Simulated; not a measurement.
Rb2WS4: do the settings matter for the field gradients?

Cell: a structure deposited in the COD.

Space group Pnma (No. 62); a = 9.6254, b = 7.0218, c = 12.3761 Å.

```csv
site,Wyckoff,site symmetry,x,y,z
Rb1,4c,.m.,0.4606,0.2500,0.1675
Rb5,4c,.m.,0.6591,0.2500,0.6093
W,4c,.m.,0.2472,0.2500,0.5723
S13,4c,.m.,0.2873,0.2500,0.3996
S17,8d,1,0.3437,0.9980,0.6441
S25,4c,.m.,0.0225,0.2500,0.6070
```

One atom of each set is listed.

Reference run. The numbers come from a DFT calculation (PBE, plane waves and PAW, scalar-relativistic, 420 eV cutoff, Γ-centred 3×4×3 k-points, Fermi–Dirac smearing 0.02 eV).

(1) The input is changed as follows: `basis.ecutrho_ratio`: not typed → 8; `total_charge`: not typed → -1; `hamiltonian.hubbard`: not typed → {sites: [{species: W, l: d, u_eff: 6.0}], double_counting: fll}. What happens to V_zz (10²¹ V/m²) and η?

Results:

(1) 

```tsv
site	V_zz reference	η reference	V_zz changed	η changed
Rb1	-2.50	0.27	-2.59	0.28
Rb5	0.52	0.59	0.53	0.71
W	3.59	0.39	-11.14	0.23
S13	0.30	0.28	0.89	0.09
S17	-0.22	0.55	-0.76	0.37
S25	0.78	0.08	1.06	0.77
```

The largest change of V_zz along a kept axis is on S13, from 0.30 to 0.89. The whole tensor moves most on W, by 9.98 along its most changed direction. In per cent, |V_zz| changes by +4 on Rb (all sites that start above 2, bar those whose gradient vanishes or changes sign or whose main axis turns by over 40°). On S25, S13, S17 V_xx and V_yy change places (or their axes turn by over 50°), so the two values of η hide a larger change. On W the largest principal value lies along another axis in the second run, so the two V_zz can't be compared directly. The changed cell holds a charge of -1 on a uniform background, so it isn't the neutral crystal. It has an odd number of electrons and no spin polarisation, so the extra carrier is shared by both spins and spread out, where a real one carries spin and can localise. The gap no longer holds the Fermi energy in the changed run, so its gradients also hang on the k-mesh and the smearing. SCF iterations: 7 and 13. New warnings: filled band counts differ across k points.

On the reference run: The largest force is 0.7 eV/Å, so the atoms aren't at the calculated equilibrium and relaxing them would move these values. Without spin–orbit coupling the gradients at and beside W can be off by some per cent, at some sites by more.

Of two timed runs behind this (inputs of 28 atoms), the shorter took 2 min of wall time and the longer 3.1 min, on one thread of Intel Xeon Platinum 8259CL (Skylake/Cascade Lake). Launch command: `dft run input.yaml --threads 1 --pin off --max-ram 3072MiB --backend cpu --events-out ev --progress --plain --runs-dir out`. The hosts were shared, so the times are rough. The program was a development build.
